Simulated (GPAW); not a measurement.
# TiMo (Cmmm) in GPAW: a series of runs, part 2 of 2

GPAW 26.7.0.

## 4. Equation of state, LDA

Contents of run.py:

```python
from ase import Atoms
from ase.eos import EquationOfState
from ase.io import Trajectory
from ase.units import GPa
from gpaw import GPAW, PW

atoms = Atoms(['Mo', 'Ti'],
              cell=[[1.593572, -2.3604228448, 0.0],
                    [1.593572, 2.3604228448, 0.0],
                    [0.0, 0.0, 4.2507215034]],
              scaled_positions=[[0.0, 0.0, 0.0],
                                [0.5, 0.5, 0.5]],
              pbc=True)

traj = Trajectory('eos.traj', 'w')
volumes, energies = [], []
for x in [0.94, 0.96, 0.98, 1.0, 1.02, 1.04, 1.06]:
    a = atoms.copy()
    a.set_cell(atoms.cell * x**(1 / 3), scale_atoms=True)
    calc = GPAW(mode=PW(600),
                xc='LDA',
                kpts={'size': (8, 8, 5), 'gamma': True},
                occupations={'name': 'fermi-dirac', 'width': 0.05},
                nbands=26,
                convergence={'density': 1e-05, 'energy': 1e-05},
                maxiter=150,
                txt=f'eos-{x:.2f}.txt')
    a.calc = calc
    energies.append(a.get_potential_energy(force_consistent=True))
    volumes.append(a.get_volume())
    p = -a.get_stress()[:3].mean() / GPa
    calc.write(f'eos-{x:.2f}.gpw')
    traj.write(a)
    print(f'{x:.2f} {volumes[-1]:10.4f} A^3 {energies[-1]:14.6f} eV {p:9.3f} GPa', flush=True)

v0, e0, B = EquationOfState(volumes, energies, eos='birchmurnaghan').fit()
print(f'V0 = {v0:.4f} A^3, E0 = {e0:.6f} eV, B0 = {B / GPa:.2f} GPa')
```

Potentials or basis: the program's PAW data sets (release 1.2.1) made for this functional, pw.

Started as:

```sh
> OMP_NUM_THREADS=1 python run.py
```

The program printed:

```text
__  _  _
 | _ |_)|_||  |
 |__||  | ||/\| - 26.7.0

Input parameters:
  mode=PW(ecut=600.0),
  convergence={'density': 1e-05, 'energy': 1e-05},
  kpts=MonkhorstPack(size=(8, 8, 5), gamma=True),
  maxiter=150,
  nbands=26,
  occupations=Occupations(name='fermi-dirac', width=0.05),
  xc=XC(name='LDA')

Diagonalizing LCAO Hamiltonian
Converting LCAO to pw mode

           Ti

       Mo

Atoms  # Å, Bohr magnetons
|   | symbol |        x |         y |        z |    initial magnetic moments |
|---|--------|----------|-----------|----------|-----------------------------|
| 0 |     Mo | 0.000000 |  0.000000 | 0.000000 | ( 0.0000,  0.0000,  0.0000) |
| 1 |     Ti | 1.572035 | -0.000000 | 2.096636 | ( 0.0000,  0.0000,  0.0000) |

Unit cell  # Å
| periodic |        x |         y |        z |  lengths |     angles |
|----------|----------|-----------|----------|----------|------------|
|      yes | 1.572035 | -2.328521 | 0.000000 | 2.809503 |  90.000000 |
|      yes | 1.572035 |  2.328521 | 0.000000 | 2.809503 |  90.000000 |
|      yes | 0.000000 |  0.000000 | 4.193272 | 4.193272 | 111.951743 |

Number of symmetries: 8
Symmetry operations  # r_c * U_cc + t_c -> r_c
|   | kind |            matrix            |
|---|------|------------------------------|
| 0 |  E   |  1, 0, 0,  0, 1, 0,  0, 0, 1 |
| 1 |  σ   |  1, 0, 0,  0, 1, 0,  0, 0,-1 |
| 2 |  σ   |  0, 1, 0,  1, 0, 0,  0, 0, 1 |
| 3 |  C2  |  0, 1, 0,  1, 0, 0,  0, 0,-1 |
| 4 |  σ   |  0,-1, 0, -1, 0, 0,  0, 0, 1 |
| 5 |  C2  |  0,-1, 0, -1, 0, 0,  0, 0,-1 |
| 6 |  C2  | -1, 0, 0,  0,-1, 0,  0, 0, 1 |
| 7 |  i   | -1, 0, 0,  0,-1, 0,  0, 0,-1 |

BZ-sampling:
  Number of BZ points: 320
  Number of IBZ points: 63

  Monkhorst-Pack size: [8, 8, 5]
  Monkhorst-Pack shift: [0.0625, 0.0625, 0.0]

K-points  # in reciprocal-cell coordinates
|     |                                coordinates |     weight |
|-----|--------------------------------------------|------------|
|   0 | (  0.00000000,   0.00000000,   0.00000000) | 0.00312500 |
|   1 | (  0.00000000,   0.00000000,   0.20000000) | 0.00625000 |
|   2 | (  0.00000000,   0.00000000,   0.40000000) | 0.00625000 |
|   3 | (  0.12500000,  -0.12500000,   0.00000000) | 0.00625000 |
|   4 | (  0.12500000,  -0.12500000,   0.20000000) | 0.01250000 |
|   5 | (  0.12500000,  -0.12500000,   0.40000000) | 0.01250000 |
|   6 | (  0.12500000,   0.00000000,   0.00000000) | 0.01250000 |
|   7 | (  0.12500000,   0.00000000,   0.20000000) | 0.02500000 |
|   8 | (  0.12500000,   0.00000000,   0.40000000) | 0.02500000 |
|   9 | (  0.12500000,   0.12500000,   0.00000000) | 0.00625000 |
| ... |                                            |            |
|  62 | (  0.50000000,   0.50000000,   0.40000000) | 0.00625000 |

Plane wave coefficients: 1047
Cutoff: 600.0 eV

Spin-components: 1 (collinear spins)
Bands:           26
Projectors:      12
Spin-degeneracy: 2
Datatype:        complex128

Parallelization:
  kpt:    1
  domain: 1
  band:   1

Density:
  Valence electrons: 26.0
  Components: 1
  Grid points: [16 16 24]
  Charge: 0.0  # |e|

Potential:
  Grid points: [16 16 24]

species:
  Mo:
    name:    Molybdenum
    Z:       42.0
    valence: 14
    core:    28
    charge:  0.0  # [|e|]
    compensation charges:
      type: gauss
      rc: 0.38  # [Å]
      lmax: 2
    cutoffs:
      filter: 2.16  # [Å]
      core: 1.42  # [Å]
    projectors
    | kind |    occ | energy [eV] | rcut [Å] |
    |------|--------|-------------|----------|
    |   4s |  2.000 |     -64.384 |    1.238 |
    |   5s |  1.000 |      -4.319 |    1.238 |
    |   4p |  6.000 |     -38.595 |    1.296 |
    |   5p |  0.000 |      -1.161 |    1.296 |
    |   4d |  5.000 |      -3.933 |    1.296 |
    |    d |        |      23.278 |    1.296 |

    Using partial waves for Mo as LCAO basis

  Ti:
    name:    Titanium
    Z:       22.0
    valence: 12
    core:    10
    charge:  0.0  # [|e|]
    compensation charges:
      type: gauss
      rc: 0.38  # [Å]
      lmax: 2
    cutoffs:
      filter: 2.23  # [Å]
      core: 1.02  # [Å]
    projectors
    | kind |    occ | energy [eV] | rcut [Å] |
    |------|--------|-------------|----------|
    |   3s |  2.000 |     -62.257 |    1.270 |
    |   4s |  2.000 |      -4.593 |    1.270 |
    |   3p |  6.000 |     -38.791 |    1.058 |
    |   4p |  0.000 |      -1.536 |    1.058 |
    |   3d |  2.000 |      -4.463 |    1.058 |
    |    d |        |      22.748 |    1.058 |

    Using partial waves for Ti as LCAO basis

Reference energy: -133193.762097  # eV

eigensolver:
  PPCG
  Converge bands: occupied
  niter=2

density mixing:
  MSR1-Mixer
  Pratt-step length: 0.05
  Maximum mixing coefficient: 0.75
  Old densities: 10
  SVD Regularization: 0.005
  Good broyden scale: 1.0
  Trust region scale: 1.0
  Backstep threshold: 4.0
  History deletion threshold: 6.0
  Fourier metric: weight=20.0, sigma=0.015

occupation numbers:
  Fermi-Dirac:
    width: 0.0500  # eV

poisson solver:
  ecut: 4800.0  # eV

xc functional:
  name: None

convergence criteria:
- Maximum integral of absolute [dens]ity change: 1e-05 electrons / valence electron
- Maximum [total energy] change in last 3 cyles: 1e-05 eV / valence electron
- Maximum integral of absolute [eigenst]ate change: 4e-08 eV^2 / valence electron
maximum number of iterations: 150

SCF iterations
|iter     | |      energy | eigst |  dens |
|---------|-|-------------|-------|-------|
|iter:   1| |  -21.997794 | +0.28 |       |
|iter:   2| |  -21.250793 | -1.88 | -1.00 |
|iter:   3| |  -20.454939 | -1.83 | -1.15 |
|iter:   4| |  -20.203438 | -1.83 | -1.41 |
|iter:   5| |  -20.203100 | -3.82 | -1.98 |
|iter:   6| |  -20.204428 | -3.79 | -2.21 |
|iter:   7| |  -20.204514 | -5.56 | -3.09 |
|iter:   8| |  -20.204523c| -6.82 | -3.68 |
|iter:   9| |  -20.204525c| -7.73c| -4.25 |
|iter:  10| |  -20.204525c| -8.73c| -4.83 |
|iter:  11| |  -20.204525c| -8.92c| -5.40c|

Converged in 11 steps
Energy contributions relative to reference atoms: (reference = -133193.762097)

Energy contributions:
  Kinetic:          -5.589984
  Coulomb:           1.931510
  Zero:             -0.235120
  External:          0.000000
  Xc:              -16.301716
  Entropy:          -0.018431
  Spinorbit:         0.000000
  ----------------------------
  Free energy:     -20.213741
  Extrapolated:    -20.204525

dipole moment: (-11.755538, 0.000000, -15.678462)  # |e|*Ang

Fermi level: 11.170
Eigenvalues  # (at kpt = [0.000, 0.000, 0.000])
| band index |      eig [eV] | occ [0-2] |
|------------|---------------|-----------|
|          0 |       -49.077 |     2.000 |
|        ... |               |           |
|          5 |       -20.851 |     2.000 |
|          6 |       -20.841 |     2.000 |
|          7 |       -20.767 |     2.000 |
|          8 |         4.790 |     2.000 |
|          9 |         7.184 |     2.000 |
|         10 |         9.268 |     2.000 |
|         11 |        10.635 |     2.000 |
|         12 |        11.079 |     1.720 |
|         13 |        12.223 |     0.000 |
|         14 |        13.513 |     0.000 |
|         15 |        13.586 |     0.000 |
|         16 |        14.094 |     0.000 |
|         17 |        14.161 |     0.000 |
|         18 |        14.251 |     0.000 |
|         19 |        16.882 |     0.000 |
|         20 |        23.561 |     0.000 |
|        ... |               |           |
|         25 |        33.903 |     0.000 |

No gap
No difference between direct/indirect transitions

Stress tensor  # eV/Ang^3
|        x |        y |        z |
|----------|----------|----------|
| 0.042827 | 0.000000 | 0.000000 |
| 0.000000 | 0.029666 | 0.000000 |
| 0.000000 | 0.000000 | 0.024004 |

# Writing to eos-0.96.gpw (mode='')
```

Wall time 3.2 min (1 thread of Arm Neoverse V2, shared host); peak memory 0.36 GiB.

Results:

- Equilibrium volume: 14.99 Å³/atom (rough: see the caveat)
- Bulk modulus at fixed shape and positions: 201 GPa (rough)

Energy against volume, from the lowest point:
| volume (Å³/atom) | energy (meV/atom) |
| --- | --- |
| 15.030 | 0.00 |
| 15.350 | 5.24 |
| 15.669 | 18.03 |
| 15.989 | 37.65 |
| 16.309 | 63.43 |
| 16.629 | 94.70 |
| 16.948 | 130.93 |

Caveat: the minimum lies near or beyond the end of the volumes run; the cell was scaled at fixed shape and fractional positions, which overstates the stiffness of a crystal with free parameters, most of all of layers and chains.

## 5. Summary

| task | level | potentials or basis | spin | k mesh | band path | band points | spin axis theta (degrees) | spin axis phi (degrees) | soc after scf | pressure (GPa) |
| --- | --- | --- | --- | --- | --- | --- | --- | --- | --- | --- |
| band structure | PBEsol | PAW data sets generated in the run's folder for this functional, pw | off | 10 × 10 × 6 | GXSRAZGYX1A1TY,ZT | 80 | - | - | - | -6.8 |
| band structure | PBEsol | PAW data sets generated in the run's folder for this functional, pw | SOC, no magnetisation | 10 × 10 × 6 | GXSRAZGYX1A1TY,ZT | 80 | 0 | 0 | second variation | -6.8 |
| equation of state | LDA | the program's PAW data sets (release 1.2.1) made for this functional, pw | off | 8 × 8 × 5 | - | - | - | - | - | - |

Alike in all rows: cell as given; cutoff (eV) 600; smearing fermi-dirac 0.05 eV.

Caveats: spin-orbit coupling was added after a scalar SCF, so levels and gaps hold it while energy, forces, pressure and moments don't (some runs); this program's spin-orbit splittings come out too wide for heavy elements (some runs); the minimum lies near or beyond the end of the volumes run (some runs); the cell was scaled at fixed shape and fractional positions, which overstates the stiffness of a crystal with free parameters, most of all of layers and chains (some runs).

Absolute energies hang on the potentials; compare differences alone.
